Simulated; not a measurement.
A run on AlNi₃ that went wrong

Someone meant to compute AlNi₃ with PBE, plane waves and PAW and wrote this input.

```yaml
crystal:
  lattice:
    - [5.0091156652, 0.0, 0.0]
    - [-2.5045578326, 4.3380214166, 0.0]
    - [0.0, 0.0, 4.04025638]
  atoms:
    - { symbol: Al, position: [0.6666666667, 0.3333333333, 0.25] }
    - { symbol: Al, position: [0.3333333333, 0.6666666667, 0.75] }
    - { symbol: Ni, position: [0.32852, 0.16426, 0.75], spin: -0.22 }
    - { symbol: Ni, position: [0.83574, 0.16426, 0.75], spin: -0.22 }
    - { symbol: Ni, position: [0.83574, 0.67148, 0.75], spin: -0.22 }
    - { symbol: Ni, position: [0.67148, 0.83574, 0.25], spin: -0.22 }
    - { symbol: Ni, position: [0.16426, 0.83574, 0.25], spin: -0.22 }
    - { symbol: Ni, position: [0.16426, 0.32852, 0.25], spin: -0.22 }
basis:
  ecutwfc: 420
kpoints:
  mp_grid: { grid: [12, 12, 10] }
hamiltonian:
  xc: gga
scf:
  occupations: { method: gaussian, width: 0.1 }
output:
  forces: true
  stress: true
  eigenvalues: true
  populations: true
magnetization:
  spin_polarized: true
```

Command:

```bash
dft run input.yaml --threads 2 --pin off --max-ram 5120MiB --backend cpu --events-out ev --progress --plain --runs-dir out
```

Output, shortened:

```text
Error: YAML parse error: error: line 20 column 7: hamiltonian.xc: unknown variant `gga`, expected one of `lda`, `lda-pw`, `pw92`, `pbe`, `pbesol`, `rpbe`, `revpbe`, `blyp`, `pbe0`, `revpbe0`, `b3lyp`, `b3lyp5`, `hse06`, `wpbeh`, `hiss`, `lc_wpbe`, `cam_b3lyp`, `hf`, `r2scan`, `r2scanh`, `r2scan0`, `r2scan50`
  --> <input>:20:7
   |
18 |   mp_grid: { grid: [12, 12, 10] }
19 | hamiltonian:
20 |   xc: gga
   |       ^ hamiltonian.xc: unknown variant `gga`, expected one of `lda`, `lda-pw`, `pw92`, `pbe`, `pbesol`, `rpbe`, `revpbe`, `blyp`, `pbe0`, `revpbe0`, `b3lyp`, `b3lyp5`, `hse06`, `wpbeh`, `hiss`, `lc_wpbe`, `cam_b3lyp`, `hf`, `r2scan`, `r2scanh`, `r2scan0`, `r2scan50`
21 | scf:
22 |   occupations: { method: gaussian, width: 0.1 }
   |
```

Problem. What is wrong, and how is it cured?

Solution. The fault is a functional's name that the program doesn't know. The name isn't in the program's list. The cure is a listed name.

Mended input, as a difference (which also takes the starting moments of the reference run):

```diff
 crystal:
   atoms:
-    - { symbol: Ni, position: [0.32852, 0.16426, 0.75], spin: -0.22 }
-    - { symbol: Ni, position: [0.83574, 0.16426, 0.75], spin: -0.22 }
-    - { symbol: Ni, position: [0.83574, 0.67148, 0.75], spin: -0.22 }
-    - { symbol: Ni, position: [0.67148, 0.83574, 0.25], spin: -0.22 }
-    - { symbol: Ni, position: [0.16426, 0.83574, 0.25], spin: -0.22 }
-    - { symbol: Ni, position: [0.16426, 0.32852, 0.25], spin: -0.22 }
+    - { symbol: Ni, position: [0.32852, 0.16426, 0.75], spin: -0.21 }
+    - { symbol: Ni, position: [0.83574, 0.16426, 0.75], spin: -0.21 }
+    - { symbol: Ni, position: [0.83574, 0.67148, 0.75], spin: -0.21 }
+    - { symbol: Ni, position: [0.67148, 0.83574, 0.25], spin: -0.21 }
+    - { symbol: Ni, position: [0.16426, 0.83574, 0.25], spin: -0.21 }
+    - { symbol: Ni, position: [0.16426, 0.32852, 0.25], spin: -0.21 }
 hamiltonian:
-  xc: gga
+  xc: pbe
```

Result of the mended run: a pressure of 6.86 GPa, a largest force of 0.096 eV/Å.

The mended run took 2.7 min on 2 threads of Intel(R) Xeon(R) Processor @ 2.50GHz (Skylake/Cascade Lake), with other jobs on the host, peak memory 1.1 GiB.